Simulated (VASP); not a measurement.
# CaMn2P2 (P-3m1) in VASP: a series of runs

One crystal, CaMn2P2, is run at these levels: PBEsol; tasks: relaxation of cell and atoms.

All numbers are computed with VASP 6.6.1; they aren't measurements. Logs are shortened: lines on timing, memory, paths and dates and some standing lists are left out, and cuts for length are marked.

**1. The structure**

Symmetry: P-3m1, No. 164, trigonal system. The conventional cell has a = 3.795 Å, b = 3.795 Å, c = 6.782 Å, α = 90.00°, β = 90.00°, γ = 120.00°. Mn (site symmetry 3m) has 4 P at 2.27 to 2.30 Å as nearest neighbours. Around Ca (site symmetry -3m) lie 6 P at 2.91 Å. P (site symmetry 3m) has 4 Mn at 2.27 to 2.30 Å as nearest neighbours.

The cell is a database's computed one.

**2. Relaxation of cell and atoms, PBEsol, collinear spin, ferromagnetic start, target pressure 10 GPa, at which the enthalpy is minimised**

File INCAR:

```
SYSTEM = CaMn2P2
  PREC = Accurate
  ENCUT = 600
  EDIFF = 1E-6
  ISMEAR = -1
  SIGMA = 0.05
  LREAL = .FALSE.
  LASPH = .TRUE.
  NELM = 100
  ALGO = Normal
  ISIF = 3
  LWAVE = .FALSE.
  LCHARG = .FALSE.
  ISPIN = 2
  MAGMOM = 4 4 0 0 0
  LORBIT = 11
  LMAXMIX = 4
  GGA = PS
  IBRION = 2
  NSW = 40
  EDIFFG = -0.01
  PSTRESS = 100
```

File KPOINTS:

```
Automatic mesh
0
G
  6 6 3
  0 0 0
```

File POSCAR:

```
CaMn2P2
1.0
    3.7945547274      0.0000000000      0.0000000000
   -1.8972773637      3.2861807900      0.0000000000
    0.0000000000      0.0000000000      6.7817440000
Mn Ca P
2 1 2
Direct
    0.6666666667      0.3333333333      0.3833500000
    0.3333333333      0.6666666667      0.6166500000
    0.0000000000      0.0000000000      0.0000000000
    0.3333333333      0.6666666667      0.2819950000
    0.6666666667      0.3333333333      0.7180050000
```

Potentials or basis: VASP PAW PBE potentials, release 64 (Mn_pv, Ca_sv, P).

Started as:

```bash
> cat potpaw_PBE.64/Mn_pv/POTCAR potpaw_PBE.64/Ca_sv/POTCAR potpaw_PBE.64/P/POTCAR > POTCAR
> mpirun -np 1 vasp_std > vasp.out
```

OUTCAR:

```text
SYSTEM = CaMn2P2
   PREC = Accurate
   ENCUT = 600
   EDIFF = 1E-6
   ISMEAR = -1
   LREAL = .FALSE.
   LASPH = .TRUE.
   NELM = 100
   ISIF = 3
   ISPIN = 2
   LORBIT = 11
   GGA = PS
   IBRION = 2
   NSW = 40
   EDIFFG = -0.01
   PSTRESS = 100

 ion  position               nearest neighbor table
   1  0.667  0.333  0.383-   5 2.27   4 2.30   4 2.30   4 2.30   2 2.70   2 2.70   2 2.70
   2  0.333  0.667  0.617-   4 2.27   5 2.30   5 2.30   5 2.30   1 2.70   1 2.70   1 2.70
   3  0.000  0.000  0.000-   4 2.91   5 2.91   5 2.91   4 2.91   5 2.91   4 2.91
   4  0.333  0.667  0.282-   2 2.27   1 2.30   1 2.30   1 2.30   3 2.91   3 2.91   3 2.91
   5  0.667  0.333  0.718-   1 2.27   2 2.30   2 2.30   2 2.30   3 2.91   3 2.91   3 2.91

  LATTYP: Found a hexagonal cell.
 ALAT       =     3.7945547274
 C/A-ratio  =     1.7872305151

  Lattice vectors:

 A1 = (   3.7945547274,   0.0000000000,   0.0000000000)
 A2 = (  -1.8972773637,   3.2861807900,   0.0000000000)
 A3 = (   0.0000000000,   0.0000000000,   6.7817440000)

Analysis of symmetry for initial positions (statically):
=====================================================================
 Subroutine PRICEL returns:
 Original cell was already a primitive cell.

 Routine SETGRP: Setting up the symmetry group for a
 hexagonal supercell.

 Subroutine GETGRP returns: Found 12 space group operations
 (whereof 12 operations were pure point group operations)
 out of a pool of 24 trial point group operations.

The static configuration has the point symmetry D_3d.

Analysis of symmetry for dynamics (positions and initial velocities):
=====================================================================
 Subroutine PRICEL returns:
 Original cell was already a primitive cell.

 Routine SETGRP: Setting up the symmetry group for a
 hexagonal supercell.

 Subroutine GETGRP returns: Found 12 space group operations
 (whereof 12 operations were pure point group operations)
 out of a pool of 24 trial point group operations.

The dynamic configuration has the point symmetry D_3d.

Analysis of structural, dynamic, and magnetic symmetry:
=====================================================================
 Subroutine PRICEL returns:
 Original cell was already a primitive cell.

 Routine SETGRP: Setting up the symmetry group for a
 hexagonal supercell.

 Subroutine GETGRP returns: Found 12 space group operations
 (whereof 12 operations were pure point group operations)
 out of a pool of 24 trial point group operations.

The overall configuration has the point symmetry D_3d.

 Subroutine INISYM returns: Found 12 space group operations
 (whereof 12 operations are pure point group operations),
 and found     1 'primitive' translations

----------------------------------------------------------------------------------------

                                     Primitive cell

  volume of cell :      84.5656

  direct lattice vectors                    reciprocal lattice vectors
     3.794554727  0.000000000  0.000000000     0.263535532  0.152152311  0.000000000
    -1.897277364  3.286180790  0.000000000     0.000000000  0.304304621  0.000000000
     0.000000000  0.000000000  6.781744000     0.000000000  0.000000000  0.147454696

  length of vectors
     3.794554727  3.794554727  6.781744000     0.304304621  0.304304621  0.147454696

  position of ions in fractional coordinates (direct lattice)
     0.666666667  0.333333333  0.383350000
     0.333333333  0.666666667  0.616650000
     0.000000000  0.000000000  0.000000000
     0.333333333  0.666666667  0.281995000
     0.666666667  0.333333333  0.718005000

  ion indices of the primitive-cell ions
   primitive index   ion index
                 1           1
                 2           2
                 3           3
                 4           4
                 5           5

----------------------------------------------------------------------------------------

 KPOINTS: Automatic mesh

Automatic generation of k-mesh.
 Grid dimensions read from file:
 generate k-points for:    6    6    3

 Generating k-lattice:

  Cartesian coordinates                     Fractional coordinates (reciprocal lattice)
     0.043922589  0.025358718  0.000000000     0.166666667 -0.000000000  0.000000000
     0.000000000  0.050717437  0.000000000     0.000000000  0.166666667  0.000000000
     0.000000000  0.000000000  0.049151565     0.000000000  0.000000000  0.333333333

  Length of vectors
     0.050717437  0.050717437  0.049151565

  Shift w.r.t. Gamma in fractional coordinates (k-lattice)
     0.000000000  0.000000000  0.000000000

 Subroutine IBZKPT returns following result:
 ===========================================

 Found     17 irreducible k-points:

 Following reciprocal coordinates:
            Coordinates               Weight
  0.000000  0.000000  0.000000      1.000000
  0.166667  0.000000  0.000000      6.000000
  0.333333 -0.000000  0.000000      6.000000
  0.500000 -0.000000  0.000000      3.000000
  0.166667  0.166667  0.000000      6.000000
  0.333333  0.166667  0.000000     12.000000
[... 9 lines left out ...]
 -0.166667  0.500000  0.333333     12.000000
  0.333333  0.333333  0.333333      4.000000
   k-points           NKPTS =     17   k-points in BZ     NKDIM =     17   number of bands    NBANDS=     31
   number of dos      NEDOS =    301   number of ions     NIONS =      5
   total plane-waves  NPLWV =  48600
   dimension x,y,z NGX =    30 NGY =   30 NGZ =   54
   dimension x,y,z NGXF=    60 NGYF=   60 NGZF=  108
   ions per type =               2   1   2
   NGX,Y,Z   is equivalent  to a cutoff of  13.14, 13.14, 13.24 a.u.
   NGXF,Y,Z  is equivalent  to a cutoff of  26.29, 26.29, 26.47 a.u.
 SYSTEM =  CaMn2P2
   PREC   = accura    normal or accurate (medium, high low for compatibility)
   ISTART =      0    job   : 0-new  1-cont  2-samecut
   ICHARG =      2    charge: 1-file 2-atom 10-const
   ISPIN  =      2    spin polarized calculation?
   LNONCOLLINEAR =      F non collinear calculations
   LSORBIT =      F    spin-orbit coupling
   LASPH  =      T    aspherical Exc in radial PAW
   ENCUT  =  600.0 eV  44.10 Ry    6.64 a.u.   7.58  7.58 13.54*2*pi/ulx,y,z
   NELM   =    100;   NELMIN=  2; NELMDL= -5     # of ELM steps
   EDIFF  = 0.1E-05   stopping-criterion for ELM
   LREAL  =      F    real-space projection
   EDIFFG = -.1E-01   stopping-criterion for IOM
   NSW    =     40    number of steps for IOM
   IBRION =      2    ionic relax: 0-MD 1-quasi-New 2-CG
   NFREE  =      1    steps in history (QN), initial steepest desc. (CG)
   ISIF   =      3    stress and relaxation
   ISYM   =      2    0-nonsym 1-usesym 2-fastsym
   POTIM  = 0.5000    time-step for ionic-motion
   TEBEG  =    0.0;   TEEND  =   0.0 temperature during run
   PSTRESS=  100.0 pullay stress
   NELECT =      46.0000    total number of electrons
   NUPDOWN=      -1.0000    fix difference up-down
   EMIN   =  10.00;   EMAX   =-10.00  energy-range for DOS
   EFERMI =   0.00;   METHOD = LEGACY
   ISMEAR =    -1;   SIGMA  =   0.05  broadening in eV -4-tet -1-fermi 0-gaus
   EFERMI_NEDOS =   21; number of points for ismear=-14 and -15
   IALGO  =     38    algorithm
   IMIX   =      4    mixing-type and parameters
     AMIX     =   0.40;   BMIX     =  1.00
     AMIX_MAG =   1.60;   BMIX_MAG =  1.00
  volume/ion in A,a.u.               =      16.91       114.14
  Fermi-wavevector in a.u.,A,eV,Ry     =   1.336379  2.525390 24.298755  1.785908
  Thomas-Fermi vector in A             =   2.465010
   LORBIT       =     11    0 simple, 1 ext, 2 COOP (PROOUT), +10 PAW based schemes
   GGA     = PS    functional components
   LHFCALC =     F    Hartree Fock is set to
   AEXX    =    0.0000 exact exchange contribution
   IVDW    =     0    specifies the selected vdW correction
   LEPSILON=     F    determine dielectric tensor
   LRPA    =     F    only Hartree local field effects (RPA)
 conjugate gradient relaxation of ions
 spin polarized calculation
  energy-cutoff  :      600.00
  volume of cell :       84.57
 maximum number of plane-waves:      2877
   NGX = 15   NGY = 15   NGZ = 27

--------------------------------------- Ionic step        1  -------------------------------------------

 number of electron      45.9999988 magnetization       3.7452820

 Free energy of the ion-electron system (eV)
  ---------------------------------------------------
  ext. energy  EPLUGINS =         0.00000000
  ---------------------------------------------------
  free energy    TOTEN  =       -36.57053413 eV

  energy without entropy =      -36.54404361  energy(sigma->0) =      -36.55728887

------------------------ aborting loop because EDIFF is reached ----------------------------------------

  FORCE on cell =-STRESS in cart. coord.  units (eV):
  Direction    XX          YY          ZZ          XY          YZ          ZX
  --------------------------------------------------------------------------------------
  -------------------------------------------------------------------------------------
  Total       -2.5683700     -2.5683700     -2.5596446      0.0000000      0.0000000      0.0000000
  in kB      -48.6602691    -48.6602691    -48.4949577      0.0000000      0.0000000      0.0000000
  external PRESSURE =    -148.6051653 kB  Pullay stress =     100.0000000 kB
[... 108 lines left out ...]
  energy  without entropy=      -36.3192777193  energy(sigma->0) =      -36.34676062

  enthalpy is  TOTEN    =       -31.6853378128 eV   P V=        4.6889057125

[... ionic steps 4 to 15 ...]

--------------------------------------- Ionic step       16  -------------------------------------------

 number of electron      46.0000021 magnetization       0.0015799

------------------------ aborting loop because EDIFF is reached ----------------------------------------
[... 79 lines left out ...]
--------------------------------------- Ionic step       18  -------------------------------------------

 number of electron      46.0000020 magnetization       0.0001901

 Free energy of the ion-electron system (eV)
  ---------------------------------------------------
  ext. energy  EPLUGINS =         0.00000000
  ---------------------------------------------------
  free energy    TOTEN  =       -36.30194077 eV

  energy without entropy =      -36.24683679  energy(sigma->0) =      -36.27438878

 E-fermi :   7.6648     XC(G=0): -11.6694

 val. band max:        7.6637796388   @ k =   0.3333   0.1667   0.3333
 cond. band min:       7.6983104970   @ k =   0.5000  -0.0000   0.0000
 fundamental gap:      0.0345308582
 Fermi energy:         7.6647678155

 spin component 1

 k-point     1 :       0.0000    0.0000    0.0000
  band No.  band energies     occupation
      1     -39.9861      1.00000
      2     -39.9861      1.00000
      3     -39.8896      1.00000
      4     -39.8896      1.00000
      5     -39.7879      1.00000
      6     -39.6792      1.00000
[... 567 lines left out ...]
     30      12.2706      0.00000
     31      13.0872      0.00000
 Fermi energy:         7.6647678155

 spin component 2

 k-point     1 :       0.0000    0.0000    0.0000
  band No.  band energies     occupation
      1     -39.9860      1.00000
      2     -39.9860      1.00000
      3     -39.8894      1.00000
      4     -39.8894      1.00000
      5     -39.7879      1.00000
      6     -39.6791      1.00000
[... 603 lines left out ...]
  energy  without entropy=      -36.2468367863  energy(sigma->0) =      -36.27438878

  enthalpy is  TOTEN    =       -31.7191819207 eV   P V=        4.5827588493

 reached required accuracy - stopping structural energy minimisation

 total charge

# of ion       s       p       d       tot
------------------------------------------
    1        0.376   6.395   5.366  12.137
    2        0.376   6.395   5.366  12.137
    3        2.047   5.875   0.373   8.295
    4        1.027   1.579   0.000   2.606
    5        1.027   1.579   0.000   2.606
--------------------------------------------------
tot          4.854  21.822  11.106  37.782

 magnetization (x)

# of ion       s       p       d       tot
------------------------------------------
    1        0.000   0.000   0.000   0.000
    2        0.000   0.000   0.000   0.000
    3       -0.000  -0.000   0.000  -0.000
    4       -0.000  -0.000   0.000  -0.000
    5       -0.000  -0.000   0.000  -0.000
--------------------------------------------------
tot          0.000  -0.000   0.000   0.000
```

It took 17 min on 1 thread of Intel Xeon Platinum 8375C at 2.90GHz (Ice Lake), shared host; peak memory 0.31 GiB.

Results:

```
Free energy                                            : -36.3019 eV
Relaxed volume                                         : 14.68 Å³/atom
Relaxed cell                                           : a = 3.629 Å, b = 3.629 Å, c = 6.439 Å, α = 90.00°, β = 90.00°, γ = 120.00°
Space group after relaxing (to 0.05 Å)                 : P-3m1 (No. 164)
Energy change on relaxing (the enthalpy is what falls) : +53.7 meV/atom
Ionic steps                                            : 18
Pressure after relaxing                                : 10.0 GPa
Largest force after relaxing                           : 0.003 eV/Å
Band gap on the k mesh                                 : none (metal or under the smearing width)
Net moment                                             : 0.00 μB per cell
Valence electrons inside the program's atomic spheres  : Mn 12.14; Ca 8.29; P 2.61
```

Forces on the atoms (eV/Å):
```
Mn   0.000  0.000 -0.003
Mn   0.000  0.000  0.003
Ca   0.000  0.000  0.000
P    0.000  0.000  0.000
P    0.000  0.000  0.000
```

Step by step:
```csv
step,energy change (eV),largest force (eV/Å),pressure (GPa),volume (Å³)
1,0.0000,0.3148,-4.86,84.57
2,1.1348,1.4200,31.73,66.78
3,0.1963,0.2655,6.29,75.12
4,0.2627,0.3812,9.46,73.77
5,0.2752,0.3998,9.92,73.56
6,0.2804,0.1269,9.95,73.34
7,0.2822,0.1527,9.96,73.31
8,0.2859,0.0786,10.36,73.18
9,0.2906,0.0256,10.63,73.08
10,0.2531,0.0667,9.18,73.69
11,0.2727,0.0445,9.89,73.36
12,0.2741,0.0431,10.00,73.34
13,0.2735,0.0445,10.03,73.35
14,0.2730,0.0448,10.00,73.35
15,0.2714,0.0142,10.02,73.38
16,0.2703,0.0160,10.03,73.40
17,0.2675,0.0042,9.93,73.44
18,0.2686,0.0033,9.98,73.42
```

Final structure:
```xyz
5
Lattice="3.6285 0.0000 0.0000 -1.8143 3.1424 0.0000 0.0000 0.0000 6.4395" Properties=species:S:1:pos:R:3 pbc="T T T"
Mn    1.8143    1.0475    2.4323
Mn    0.0000    2.0949    4.0072
Ca    0.0000    0.0000    0.0000
P     0.0000    2.0949    1.8348
P     1.8143    1.0475    4.6047
```

Levels at points of the mesh, in eV from the Fermi level:
Spin up:
```
           k point  band 20  band 21  band 22  band 23  band 24  band 25  band 26  band 27
(0.00, 0.00, 0.00)    -1.35    -0.26     0.20     0.20     2.36     2.36     2.46     3.56
(0.50, 0.00, 0.00)    -1.68    -1.06    -0.51    -0.12     0.03     0.04     0.06     1.30
```
Spin down:
```csv
k point,band 21,band 22,band 23,band 24,band 25,band 26
"(0.00, 0.00, 0.00)",-0.26,0.20,0.20,2.36,2.36,2.46
"(0.50, 0.00, 0.00)",-1.06,-0.51,-0.12,0.03,0.04,0.06
```

Caveat: the starting moments collapsed, and a magnetic state may lie lower; the cell is relaxed towards a set pressure, so the enthalpy falls and the energy may rise; the PAW data sets were made with another functional, which shifts forces and pressure a little.

(Part 1 of 3 ends here.)
